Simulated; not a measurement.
BaGaSi: strain energy, fitted

BaGaSi, P-6m2, a = 4.212 Å, c = 5.043 Å. The structure is a Materials Project entry; whether it is the stable form wasn't checked. The program: PBEsol, PAW, 420 eV, Γ-centred 12×12×8 mesh on 3 atoms, Gaussian smearing 0.10 eV; no spin polarisation. Series: biaxial strain in the a-b plane, c and atoms relaxed; x is the strain in per cent. y is the free energy over the unstrained cell, V0 = 25.828 Å³/atom.

| x (%) | y (meV/atom) |
| --- | --- |
| -6.0 | 97.42 |
| -4.0 | ? |
| -2.0 | 9.39 |
| 0.0 | 0.00 |
| 2.0 | 8.18 |
| 4.0 | 29.89 |
| 6.0 | 62.65 |

Q: Fit y = c2 x² + c3 x³ to the other rows, turn c2 into a modulus, and predict the missing energy.

A: Least squares on the rows shown. y = 2.2201 x² − 0.080795 x³. In eV per unit strain² c2 is 22.20; M is the biaxial modulus (E = M V0 ε²): 22.20 × 160.2 / (25.828) = 138 GPa. At x = -4.0 the fit asked for gives 40.69 meV/atom. The run gave 40.51 meV/atom, so the fit is 0.18 meV/atom too high, within the rms miss on the fitted rows (0.23 meV/atom).

Wall time of the runs with 3 atoms in the input, where recorded: PBEsol single point, 15 s; PBEsol cell relaxation (6 runs), 32 to 54 s each. They ran on one thread (processor not recorded). The times give a sense of scale, and aren't a controlled comparison. The program was a development build.
